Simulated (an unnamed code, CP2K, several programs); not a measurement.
Energy against volume for Li3As (started from an entry of an open crystallographic database), at fixed shape and fractional coordinates, computed by several methods (PBE and r2SCAN, where shown, with plane waves in the unnamed code); the cell shown is that of r2SCAN. With free coordinates or axes held, a curve is too stiff, and on another method's shape its minimum isn't the method's own volume. Space group P6_3/mmc (No. 194), hexagonal; conventional cell a = 4.353 Å, c = 7.772 Å, 15.94 Å³ an atom. Li is surrounded by 3 As at 2.51 Å; Li is surrounded by 1 Li at 2.57 Å and 4 As at 2.60–2.82 Å; As is surrounded by 11 Li at 2.51–2.82 Å. No spin polarisation and no zero-point or thermal motion. Energies count from each curve's lowest point; fits are third-order Birch-Murnaghan.

```
Li As
1.0
     4.35286    0.00000    0.00000
    -2.17643    3.76969    0.00000
     0.00000    0.00000    7.77185
Li As
6 2
Direct
  0.00000 0.00000 0.25000
  0.00000 0.00000 0.75000
  0.33333 0.66667 0.58479
  0.66667 0.33333 0.08479
  0.33333 0.66667 0.91521
  0.66667 0.33333 0.41521
  0.33333 0.66667 0.25000
  0.66667 0.33333 0.75000
```

PBE/DZVP (CP2K), on the shape of the cell shown:
```csv
V (Å³/atom),E (meV/atom)
14.028,43.38
14.985,12.56
15.941,0.00
16.897,1.41
17.854,13.57
```
V₀ = 16.30 Å³ an atom and B₀ = 36 GPa.

light PBE (260 eV, its own mesh), on the shape of the cell shown:

| V (Å³/atom) | E (meV/atom) |
| --- | --- |
| 14.666 | 17.59 |
| 15.303 | 3.76 |
| 15.941 | 0.00 |
| 16.579 | 1.47 |
| 17.216 | 8.75 |
| 17.854 | 17.63 |

The fit gives a pressure derivative B′ of 8.9, outside the usual 2 to 7: a trait of the method or a rough curve, so no modulus is quoted.

r2SCAN, on the shape of its own relaxed cell:
```tsv
V (Å³/atom)	E (meV/atom)
14.985	7.43
15.463	1.80
15.941	0.00
16.419	1.53
16.897	5.93
```
V₀ = 15.95 Å³ an atom and B₀ = 37 GPa.

PBE/SZV (CP2K), on the shape of the cell shown:
```
V (Å³/atom)  E (meV/atom)
     14.028         72.73
     14.985         29.74
     15.941          7.25
     16.897          0.00
     17.854          4.16
```
V₀ = 16.98 Å³ an atom and B₀ = 33 GPa.

**Question.** PBE, on the shape of its own relaxed cell, gives
```csv
V (Å³/atom),E (meV/atom)
15.102,7.08
15.584,1.69
16.066,0.00
16.548,1.50
17.030,5.76
```
What equilibrium volume and bulk modulus follow?

**Answer.** V₀ = 16.07 Å³ an atom and B₀ = 35 GPa.

Wall times with 8 atoms in the input, where recorded: PBE single point in the unnamed code (11 runs), 0.66 to 2.3 s each; r2SCAN single point in the unnamed code (5 runs), 4.6 to 5 s each. They ran on 2 threads of Arm Neoverse V2. Each time covers all that its run computed. The hosts were shared, and the unnamed code was a development build.
